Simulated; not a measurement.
# Calculated ⁶⁷Zn NMR of the central transition for CaZn₂H₁₀O₈

Cell: a Materials Project structure (computed, not necessarily an observed phase).

```xyz
42
Lattice="6.2155 0.0000 0.0000 0.0000 9.9755 0.0000 -1.9602 0.0000 6.6418" Properties=species:S:1:pos:R:3 pbc="T T T"
Ca   -0.9801    4.9878    3.3209
Ca    0.0000    0.0000    0.0000
Zn    1.3086    2.5058    5.4070
Zn    1.9665    7.4936    4.5557
Zn    2.9466    7.4697    1.2348
Zn    2.2888    2.4819    2.0861
H     3.0857    4.6047    1.6284
H     2.1496    9.5925    1.6925
H     1.1695    5.3708    5.0133
H     2.1056    0.3830    4.9493
H     0.1976    5.6635    6.4759
H     3.0775    0.6758    3.4868
H     4.0576    4.3120    0.1659
H     1.1777    9.2997    3.1550
H     3.4596    4.0227    5.5126
H    -0.1845    9.0104    4.4500
H     0.7956    5.9528    1.1292
H     4.4398    0.9651    2.1917
H    -0.7964    2.8445    6.4748
H     4.0716    7.8323    3.4879
H     5.0517    7.1310    0.1670
H     0.1837    2.1432    3.1539
H     4.2448    2.7981    4.8639
H    -0.9696    7.7859    5.0988
H     0.0105    7.1774    1.7779
H     5.2249    2.1896    1.5430
O     1.7622    2.1051    0.1138
O     3.4731    7.0929    3.2071
O     2.4930    7.8704    6.5279
O     0.7821    2.8826    3.4347
O     2.0959    5.7300    0.8168
O     3.1395    0.7422    2.5040
O     2.1594    4.2455    5.8249
O     1.1158    9.2333    4.1377
O     3.6698    3.8849    2.0114
O     1.5656    8.8727    1.3095
O     0.5855    6.0906    4.6304
O     2.6897    1.1029    5.3323
O     4.4550    3.7030    5.1658
O    -1.1799    8.6908    4.7969
O    -0.1998    6.2725    1.4760
O     5.4351    1.2847    1.8449
```

Atoms are numbered from 1 in the order listed; like atoms form one site, named after its first atom.

All values are calculated (DFT, r2SCAN, plane waves and PAW, scalar-relativistic, 500 eV cutoff, Γ-centred 4×2×3 k-points, Fermi–Dirac smearing 0.02 eV), not measured.

⁶⁷Zn has I = 5/2 and Q = 122.0 mb (Pyykkö 2018); at 7.05 T its Larmor frequency is ν₀ = 18.8 MHz. Only the quadrupole interaction is simulated: positions count from each site's isotropic chemical shift, and shift anisotropy, dipolar and J coupling are left out.

(1) Simulate the second-order pattern (static powder, Gaussian broadening 8 kHz) of site Zn (4 O at 1.97–2.08 Å; also 1 O at 3.30 Å).

Answers

(1) The calculation gives C_Q = -9.33 MHz and η = 0.78, so ν_Q = 1.40 MHz and the centre of gravity lies at -1776 ppm (-33.4 kHz).

offset (kHz), height and a bar:
```
   -180.3          0 
   -171.3          2 #
   -162.3         23 #######
   -153.3         32 ##########
   -144.3         33 ##########
   -135.4         35 ##########
   -126.4         36 ###########
   -117.4         37 ###########
   -108.4         39 ############
    -99.5         41 ############
    -90.5         43 #############
    -81.5         45 ##############
    -72.5         48 ##############
    -63.5         51 ###############
    -54.6         56 #################
    -45.6         61 ##################
    -36.6         69 #####################
    -27.6         84 #########################
    -18.7        100 ##############################
     -9.7         87 ##########################
     -0.7         84 #########################
      8.3         90 ###########################
     17.3         99 ##############################
     26.2         70 #####################
     35.2         41 ############
     44.2         35 ###########
     53.2         33 ##########
     62.1         31 #########
     71.1         29 #########
     80.1         20 ######
     89.1          2 #
     98.1          0
```

The largest force is 0.6 eV/Å, so the atoms aren't at the calculated equilibrium and relaxing them would move these values. With these PAW files V_zz is typically within 2 to 3 % of all-electron values, but misses above 10 % occur on Zn.

Hardware: 1 thread of Arm Neoverse V1 (aarch64; 8 cores open to the job, memory cap 2.5 GiB, no GPU), a shared host with a load of 0.7 a core. Wall time 3.7 min, CPU time 3.7 min, peak memory 1.9 GiB.
